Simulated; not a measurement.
Bulk crystal (Cu₂As) after relaxation:

```
Cu As
1.0
     3.74576    0.00000    0.00000
     0.00000    3.74576    0.00000
     0.00000    0.00000    5.84883
Cu As
4 2
Direct
  0.00000 0.00000 0.00000
  0.50000 0.50000 0.00000
  0.00000 0.50000 0.29798
  0.50000 0.00000 0.70202
  0.00000 0.50000 0.70932
  0.50000 0.00000 0.29068
```

Miller indices refer to the conventional cell of P4/nmm (No. 129), a = 3.746 Å, b = 3.746 Å, c = 5.849 Å, α = 90.00°, β = 90.00°, γ = 90.00°.

Consider the (001) slab of 6 planes, 9.3 Å thick with 15 Å of vacuum as cut; outer planes CuAs (top) and CuAs (bottom), all atoms relaxed.

Method: DFT PBEsol, scalar-relativistic, plane waves, PAW. Plane waves to 420 eV, a k mesh through Γ of 9×9×1 on the computed 12-atom cell and Gaussian smearing (0.10 eV); no spin polarisation. The cell repeats along c with a dipole correction in the vacuum.

Problem. Estimate the surface energy (mean of both faces).

Solution. 0.79 J/m².

Problem. Predict the work function.

Solution. 4.92 eV.

Problem. The top two planes lie 1.721 Å apart in the bulk. How does relaxation change this?

Solution. The spacing becomes 1.745 Å (+1.3 %), and the top plane rumples by 0.132 Å.

Wall time of the runs, where recorded: PBEsol single point (2 runs, 6 to 12 atoms), 13 s to 1.9 min each; PBEsol cell relaxation (6 atoms), 3.7 min; PBEsol relaxation (12 atoms), 7.5 min. They ran on one thread of Arm Neoverse V1 or Intel Xeon Platinum 8488C (Sapphire Rapids), where recorded. This isn't a like-for-like benchmark. Some hosts were shared with other jobs. The program was a development build.
